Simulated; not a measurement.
# Sc on a Ga site in AlGaP₂: how large a cell?

Plane-wave DFT, PBE, scalar-relativistic PAW potentials, cutoff 420 eV, no spin-orbit coupling; collinear spin where a cell may carry moments. Host: AlGaP₂ in space group P-4m2, a structure that wasn't matched to a measured phase. Neutral defect, atoms relaxed at the host's cell, energies from the elements' reference phases (gases as molecules).

| host atoms | k mesh | shortest repeat (Å) | moment (μB) | E_f (eV) |
| --- | --- | --- | --- | --- |
| 8 | 3×3×3 | 5.5 | 0.0 | -0.46 |
| 16 | 4×4×4 shifted | 7.8 | 0.0 | -0.43 |
| 32 | 3×3×3 | 9.5 | 0.0 | ? |

Problem. Extrapolate in 1/N and predict the largest cell.

Solution. Strain fields of a neutral defect interact as 1/volume, so try E = E∞ + c/N. The smaller cells give E∞ = -0.40 eV and c = -0.48 eV, hence -0.42 eV at N = 32; the run gave -0.60 eV. The miss is 0.18 eV, too much for the law to hold: in the smaller cells the atoms around the defect lie close to its images too and can't relax freely (largest move 0.10, 0.10, 0.13 Å), which 1/N doesn't describe. The energies don't even move one way with size. The last step changes E_f by 0.17 eV; what is still open can be larger.

Cost: about 32 core-minutes for the runs cited, on Arm Neoverse V2, Intel Xeon Platinum 8259CL (Skylake/Cascade Lake) (shared hosts).